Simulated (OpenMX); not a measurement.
# Mo (Im-3m) in OpenMX: a series of runs

Aim: see how the results for Mo move with the level of theory and the settings. Levels: PBE, PBE+D3, PBE+D3(BJ), PBE+D4. Tasks: single point.

Everything below comes from runs of OpenMX 3.8.5. Logs are shortened: lines on timing, memory, paths and dates and some standing lists are left out, and cuts for length are marked.

### 1 The crystal as given

Symmetry: Im-3m, No. 229, cubic system. Conventional cell: a = 3.168 Å, b = 3.168 Å, c = 3.168 Å, α = 90.00°, β = 90.00°, γ = 90.00°. Around Mo (site symmetry m-3m) lie 8 Mo at 2.74 Å.

### 2 Single point, PBE

run.py

```python
from ase.io import read
from ase.calculators.openmx import OpenMX

atoms = read('Mo.xyz')

def calculator():
    omx = OpenMX(
        label='Mo',
        command='openmx',
        nohup=True,
        xc='GGA-PBE',
        kpts=(9, 9, 9),
        system_currentdirectory='./',
        data_path='./DFT_DATA13',
        level_of_fileout=0,
        definition_of_atomic_species=[['Mo', 'Mo7.0-s3p2d2', 'Mo_PBE13']],
        atoms_speciesandcoordinates_unit='Ang',
        atoms_speciesandcoordinates=[['1', 'Mo', '0', '0', '0', 7.0, 7.0]],
        scf_spinpolarization='off',
        scf_electronictemperature=580.226,
        scf_energycutoff=400.0,
        scf_maxiter=100,
        scf_eigenvaluesolver='band',
        scf_mixing_type='rmm-diisk',
        scf_init_mixing_weight=0.05,
        scf_min_mixing_weight=0.001,
        scf_max_mixing_weight=0.3,
        scf_mixing_history=25,
        scf_mixing_startpulay=8,
        scf_criterion=1e-08,
    )
    return omx

atoms.calc = calculator()
print('stress_eV_A3', atoms.get_stress().round(8).tolist())
print('forces_eV_A', atoms.get_forces().round(6).tolist())
print('energy_eV', round(atoms.get_potential_energy(), 6))
```

Mo.xyz

```xyz
1
Lattice="-1.5838089719 1.5838089719 1.5838089719 1.5838089719 -1.5838089719 1.5838089719 1.5838089719 1.5838089719 -1.5838089719" Properties=species:S:1:pos:R:3 pbc="T T T"
Mo     0.0000000000      0.0000000000      0.0000000000
```

Potentials or basis: OpenMX 2013 PBE set, Mo7.0-s3p2d2, grid cutoff 400 Ry.

Launch:

```sh
$ python run.py > run.log
```

The program printed:

```text
Required cutoff energy (Ryd) for 3D-grids = 400.0000
      Used cutoff energy (Ryd) for 3D-grids = 401.6003, 401.6003, 401.6003
  Num. of grids of a-, b-, and c-axes = 27, 27, 27

  Num.Grid1.    27
  Num.Grid2.    27
  Num.Grid3.    27

  Cell_Volume =    107.241997619533 (Bohr^3)
  GridVol     =      0.005448457939 (Bohr^3)
  Cell vectors (bohr) of the grid cell (gtv)
    gtv_a = -0.110850554635,  0.110850554635,  0.110850554635
    gtv_b =  0.110850554635, -0.110850554635,  0.110850554635
    gtv_c =  0.110850554635,  0.110850554635, -0.110850554635
    |gtv_a| =  0.191998792675
    |gtv_b| =  0.191998792675
    |gtv_c| =  0.191998792675

***********************************************************

***********************************************************
                  SCF history at MD= 1
***********************************************************

   SCF=   1  NormRD=  1.000000000000  Uele= -14.801259946721
   SCF=   2  NormRD=  0.889050188634  Uele= -14.853116599442
   SCF=   3  NormRD=  0.607341101766  Uele= -15.069337858199
   SCF=   4  NormRD=  0.369299982112  Uele= -15.243559657646
   SCF=   5  NormRD=  0.235064629244  Uele= -15.336594300256
   SCF=   6  NormRD=  0.155219416148  Uele= -15.386824835152
   SCF=   7  NormRD=  0.104997482048  Uele= -15.414325483829
   SCF=   8  NormRD=  0.072112628888  Uele= -15.429542594711
   SCF=   9  NormRD=  0.003419193098  Uele= -15.449725151685
   SCF=  10  NormRD=  0.000208525626  Uele= -15.449651952553
   SCF=  11  NormRD=  0.000002438027  Uele= -15.449627359159
   SCF=  12  NormRD=  0.000000893590  Uele= -15.449628280645
   SCF=  13  NormRD=  0.000000176669  Uele= -15.449627963475
   SCF=  14  NormRD=  0.000000060029  Uele= -15.449627913647
   SCF=  15  NormRD=  0.000000000194  Uele= -15.449627889570
   SCF=  16  NormRD=  0.000000000001  Uele= -15.449627889490

***********************************************************
        Total energy (Hartree) at MD = 1
***********************************************************

  Uele.        -15.449627889490

  Ukin.         22.263688001000
  UH0.       -1161.866574143306
  UH1.           0.018924135381
  Una.         -28.909308897686
  Unl.           2.638709238027
  Uxc0.         -5.095381838961
  Uxc1.         -5.095381838961
  Ucore.      1106.062519346370
  Uhub.          0.000000000000
  Ucs.           0.000000000000
  Uzs.           0.000000000000
  Uzo.           0.000000000000
  Uef.           0.000000000000
  UvdW           0.000000000000
  Utot.        -69.982805998136

  Note:
[... 19 lines left out ...]
  (see also PRB 72, 045121(2005) for the energy contributions)

  Chemical potential (Hartree)      -0.182697592243

***********************************************************
           Eigenvalues (Hartree) of SCF KS-eq.
***********************************************************

   Chemical Potential (Hatree) =  -0.18269759224256
   Number of States            =  14.00000000000007
   Eigenvalues
              Up-spin           Down-spin

   kloop=0
   k1=  -0.44444 k2=  -0.44445 k3=  -0.44444

    1   -2.41724870484804  -2.41724870484804
    2   -1.48887598421019  -1.48887598421019
    3   -1.48887583389395  -1.48887583389395
    4   -1.48108704177845  -1.48108704177845
    5   -0.36185094286960  -0.36185094286960
    6   -0.36185075319030  -0.36185075319030
    7   -0.14040104119195  -0.14040104119195
    8   -0.06302910949344  -0.06302910949344
    9   -0.06302772850982  -0.06302772850982
   10    0.18812702804801   0.18812702804801
   11    0.18812952084928   0.18812952084928
   12    0.22208822985276   0.22208822985276
   13    0.72973582859060   0.72973582859060
   14    0.72973889216325   0.72973889216325
   [... 5 higher levels ...]

   kloop=1
   k1=  -0.44444 k2=  -0.44445 k3=  -0.33333

    1   -2.41906347343407  -2.41906347343407
    2   -1.49425745120318  -1.49425745120318
    3   -1.48536589397227  -1.48536589397227
    4   -1.47247905267171  -1.47247905267171
    5   -0.33674691582568  -0.33674691582568
    6   -0.31804822531058  -0.31804822531058
    7   -0.22557552414428  -0.22557552414428
    8   -0.12599495124391  -0.12599495124391
    9   -0.05441309606059  -0.05441309606059
   10    0.14052319376430   0.14052319376430
   11    0.22600134640743   0.22600134640743
   12    0.30017737784941   0.30017737784941
   13    0.88345826376114   0.88345826376114
   14    1.05629107661821   1.05629107661821
   [... 5 higher levels ...]

   [... 362 further k-points ...]

   kloop=364
   k1=   0.00000 k2=  -0.00000 k3=   0.00000

    1   -2.43254476342338  -2.43254476342338
    2   -1.45529133124668  -1.45529133124668
    3   -1.45529128367471  -1.45529128367471
    4   -1.45521082305761  -1.45521082305761
    5   -0.45006025569443  -0.45006025569443
    6   -0.23529003784808  -0.23529003784808
    7   -0.23467720863948  -0.23467720863948
    8   -0.23467717307862  -0.23467717307862
    9   -0.12584093919899  -0.12584093919899
   10   -0.12584091946995  -0.12584091946995
   11    1.18673743629181   1.18673743629181
   12    1.18673749800124   1.18673749800124
   13    1.18675880817056   1.18675880817056
   14    1.95160753727233   1.95160753727233
   [... 5 higher levels ...]

***********************************************************
                   Mulliken populations
***********************************************************

  Total spin moment (muB)   0.000000000

                    Up spin      Down spin     Sum           Diff
      1   Mo      7.000000000  7.000000000  14.000000000   0.000000000

 Sum of MulP: up   =     7.00000 down          =     7.00000
              total=    14.00000 ideal(neutral)=    14.00000

  Decomposed Mulliken populations

    1   Mo          Up spin      Down spin     Sum           Diff
            multiple
  s           0    0.999410370  0.999410370   1.998820740   0.000000000
   sum over m      0.999410370  0.999410370   1.998820740   0.000000000
  s           1    0.347018723  0.347018723   0.694037446   0.000000000
   sum over m      0.347018723  0.347018723   0.694037446   0.000000000
  s           2   -0.007017509 -0.007017509  -0.014035018   0.000000000
   sum over m     -0.007017509 -0.007017509  -0.014035018   0.000000000
   sum over m+mul  1.339411584  1.339411584   2.678823168   0.000000000
  px          0    0.996108414  0.996108414   1.992216829   0.000000000
  py          0    0.996108414  0.996108414   1.992216828   0.000000000
  pz          0    0.996108383  0.996108383   1.992216767   0.000000000
   sum over m      2.988325211  2.988325211   5.976650423   0.000000000
  px          1    0.110122153  0.110122153   0.220244305   0.000000000
  py          1    0.110122144  0.110122144   0.220244288   0.000000000
  pz          1    0.110122216  0.110122216   0.220244432   0.000000000
   sum over m      0.330366513  0.330366513   0.660733025   0.000000000
   sum over m+mul  3.318691724  3.318691724   6.637383448   0.000000000
  d3z^2-r^2   0    0.410445335  0.410445335   0.820890670   0.000000000
  dx^2-y^2    0    0.410445434  0.410445434   0.820890868   0.000000000
  dxy         0    0.531483631  0.531483631   1.062967263   0.000000000
  dxz         0    0.531483606  0.531483606   1.062967213   0.000000000
  dyz         0    0.531483543  0.531483543   1.062967086   0.000000000
   sum over m      2.415341550  2.415341550   4.830683099   0.000000000
  d3z^2-r^2   1   -0.022087771 -0.022087771  -0.044175542   0.000000000
  dx^2-y^2    1   -0.022087802 -0.022087802  -0.044175603   0.000000000
  dxy         1   -0.009756426 -0.009756426  -0.019512853   0.000000000
  dxz         1   -0.009756431 -0.009756431  -0.019512862   0.000000000
  dyz         1   -0.009756428 -0.009756428  -0.019512855   0.000000000
   sum over m     -0.073444858 -0.073444858  -0.146889715   0.000000000
   sum over m+mul  2.341896692  2.341896692   4.683793384   0.000000000

***********************************************************
       xyz-coordinates (Ang) and forces (Hartree/Bohr)
***********************************************************

<coordinates.forces
  1
    1    Mo     0.00000   0.00000   0.00000  -0.000000000000  0.000000000000  0.000000000000
coordinates.forces>

***********************************************************
       Fractional coordinates of the final structure
***********************************************************

     1     Mo     0.00000000000000   0.00000000000000   0.00000000000000
```

run.log:

```text
stress_eV_A3 [-0.01220232, -0.01220232, -0.01220232, 0.00106139, 0.00105955, 0.00104486]
forces_eV_A [[-0.0, 0.0, 0.0]]
energy_eV -1904.329149
```

Run time: 36 s. Hardware: 1 thread of Arm Neoverse V2, shared host; peak memory 0.43 GiB.

Results:

```yaml
Free_energy: -1904.3356 eV
Pressure: 2.0 GPa
Band_gap_on_the_k_mesh: none (metal or under the smearing width)
```

Levels at points of the mesh, in eV from the Fermi level:
| k point | band 5 | band 6 | band 7 | band 8 | band 9 | band 10 |
| --- | --- | --- | --- | --- | --- | --- |
| (0.00, 0.00, 0.00) | -7.28 | -1.43 | -1.41 | -1.41 | 1.55 | 1.55 |

Caveat: the basis of atomic orbitals isn't converged, which shifts pressures, moduli and gaps.

### 3 Single point, PBE+D3

run.py: that of step 2 with these lines changed.

```diff
@@ -2,2 +2,4 @@
 from ase.calculators.openmx import OpenMX
+from ase.calculators.mixing import SumCalculator
+from dftd3.ase import DFTD3
 
@@ -31,3 +33,3 @@
     )
-    return omx
+    return SumCalculator([omx, DFTD3(method='pbe', damping='d3zero')])
 
@@ -37 +39,2 @@
 print('energy_eV', round(atoms.get_potential_energy(), 6))
+print('dispersion_eV', round(atoms.calc.mixer.calcs[1].get_potential_energy(atoms), 6))
```

Mo.xyz is that of step 2.

Potentials or basis: OpenMX 2013 PBE set, Mo7.0-s3p2d2, grid cutoff 400 Ry.

Launch:

```sh
$ python run.py > run.log
```

Wall time 38 s (1 thread of Arm Neoverse V2, shared host); peak memory 0.43 GiB.

Results (log left out):

```
Free energy                : -1904.8533 eV
Pressure                   : -5.0 GPa
Band gap on the k mesh     : none (metal or under the smearing width)
Dispersion energy per atom : -0.518 eV
```

Levels at points of the mesh, in eV from the Fermi level:
| k point | band 3 | band 4 | band 5 | band 6 | band 7 | band 8 | band 9 | band 10 | band 11 | band 12 |
| --- | --- | --- | --- | --- | --- | --- | --- | --- | --- | --- |
| (0.00, 0.00, 0.00) | -34.63 | -34.63 | -7.28 | -1.43 | -1.41 | -1.41 | 1.55 | 1.55 | 37.26 | 37.26 |

Caveat: the basis of atomic orbitals isn't converged, which shifts pressures, moduli and gaps; pairwise dispersion overbinds metals, which lowers pressure and volume.

### 4 Single point, PBE+D3(BJ)

run.py: that of step 3 with these lines changed.

```diff
@@ -33,3 +33,3 @@
     )
-    return SumCalculator([omx, DFTD3(method='pbe', damping='d3zero')])
+    return SumCalculator([omx, DFTD3(method='pbe', damping='d3bj')])
```

Mo.xyz is that of step 3.

Launch:

```sh
$ python run.py > run.log
```

It took 38 s on 1 thread of Arm Neoverse V2, shared host; peak memory 0.43 GiB.

Results (log left out):

| Property | Result |
| --- | --- |
| Free energy | -1905.0365 eV |
| Pressure | -5.4 GPa |
| Band gap on the k mesh | none (metal or under the smearing width) |
| Dispersion energy per atom | -0.701 eV |

Levels at points of the mesh, in eV from the Fermi level:
```tsv
k point	band 5	band 6	band 7	band 8	band 9	band 10
(0.00, 0.00, 0.00)	-7.28	-1.43	-1.41	-1.41	1.55	1.55
```

Caveat: the basis of atomic orbitals isn't converged, which shifts pressures, moduli and gaps; pairwise dispersion overbinds metals, which lowers pressure and volume.

### 5 Single point, PBE+D4

run.py: that of step 4 with these lines changed.

```diff
@@ -3,3 +3,3 @@
 from ase.calculators.mixing import SumCalculator
-from dftd3.ase import DFTD3
+from dftd4.ase import DFTD4
 
@@ -33,3 +33,3 @@
     )
-    return SumCalculator([omx, DFTD3(method='pbe', damping='d3bj')])
+    return SumCalculator([omx, DFTD4(method='pbe')])
```

Mo.xyz is that of step 4.

Launch:

```sh
$ python run.py > run.log
```

It took 38 s on 1 thread of Arm Neoverse V2, shared host; peak memory 0.43 GiB.

Results (log left out):

```yaml
Free_energy: -1904.9352 eV
Pressure: -3.8 GPa
Band_gap_on_the_k_mesh: none (metal or under the smearing width)
Dispersion_energy_per_atom: -0.600 eV
```

Levels at points of the mesh, in eV from the Fermi level:
```
           k point  band 5  band 6  band 7  band 8  band 9  band 10
(0.00, 0.00, 0.00)   -7.28   -1.43   -1.41   -1.41    1.55     1.55
```

Caveat: the basis of atomic orbitals isn't converged, which shifts pressures, moduli and gaps; pairwise dispersion overbinds metals, which lowers pressure and volume.

### 6 Overview

```tsv
level	gap on the mesh (eV)	pressure (GPa)
PBE	none	2.0
PBE+D3	none	-5.0
PBE+D3(BJ)	none	-5.4
PBE+D4	none	-3.8
```

Alike in all rows: task single point; potentials or basis OpenMX 2013 PBE set, Mo7.0-s3p2d2, grid cutoff 400 Ry; no spin polarisation; cell as given; k mesh 9 × 9 × 9; smearing fermi-dirac 0.05 eV.

Caveats: the basis of atomic orbitals isn't converged, which shifts pressures, moduli and gaps; pairwise dispersion overbinds metals, which lowers pressure and volume (some runs).

Absolute energies hang on the potentials; compare differences alone.
